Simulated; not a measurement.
**Sensitivity of the gradients in IrO2 to the input**

Cell: a COD entry, taken as it stands.

Space group P4_2/mnm (No. 136); a = 4.4990, c = 3.1460 Å.

| site | Wyckoff | site symmetry | x | y | z |
| --- | --- | --- | --- | --- | --- |
| Ir | 2a | m.mm | 0.0000 | 0.0000 | 0.0000 |
| O | 4f | m.2m | 0.3110 | 0.3110 | 0.0000 |

One atom of each set is listed.

Reference run. Level of theory: DFT, PBE, plane waves and PAW, scalar-relativistic, collinear spin, 420 eV cutoff, Γ-centred 10×10×15 k-points, Fermi–Dirac smearing 0.05 eV. Start moments as typed (μB): 1 on each Ir, none on the rest.

Problem. The input is changed as follows: `scf.occupations.method`: fermi_dirac → methfessel_paxton; `scf.occupations.width`: 0.05 → 0.01. What happens to V_zz (10²¹ V/m²) and η?

Solution. 

```json
{"site": "Ir", "V_zz reference": "-15.66", "η reference": "0.13", "V_zz changed": "-15.77", "η changed": "0.13"}
{"site": "O", "V_zz reference": "-9.61", "η reference": "0.20", "V_zz changed": "-9.61", "η changed": "0.20"}
```

The largest change of V_zz is on Ir, from -15.66 to -15.77. In per cent, |V_zz| changes by +1 on Ir, 0 on O (all sites that start above 2). SCF iterations: 10 and 14. New warnings: stability check not made.

On the reference run: At this cell the PBE pressure is 8 GPa (principal stresses up to 13 GPa in size), so with PBE the cell would grow if it were relaxed. The entry's cell may itself be off. The largest force is 0.6 eV/Å, so the atoms aren't at the calculated equilibrium and relaxing them would move these values. With no gap above 0.1 eV, as in a metal, the gradients can converge slowly in k. Spin–orbit coupling is left out, which by the program's warning shifts gradients at and beside heavy atoms such as Ir by some per cent, and by up to a factor of two. Semilocal functionals can leave a metal where correlation in the d or f shell opens a gap in the real compound, and that would change the values at and beside Ir. The start moments die out, and the run ends without spin.

Of two timed runs behind this (inputs of 6 atoms), the shorter took 28 s of wall time and the longer 34 s, on one thread of Intel Xeon 6975P-C (Granite Rapids). Launch command: `dft run input.yaml --threads 1 --pin off --max-ram 3072MiB --backend cpu --events-out ev --progress --plain --runs-dir out`. The hosts were shared, so the times are rough. The program was a development build.
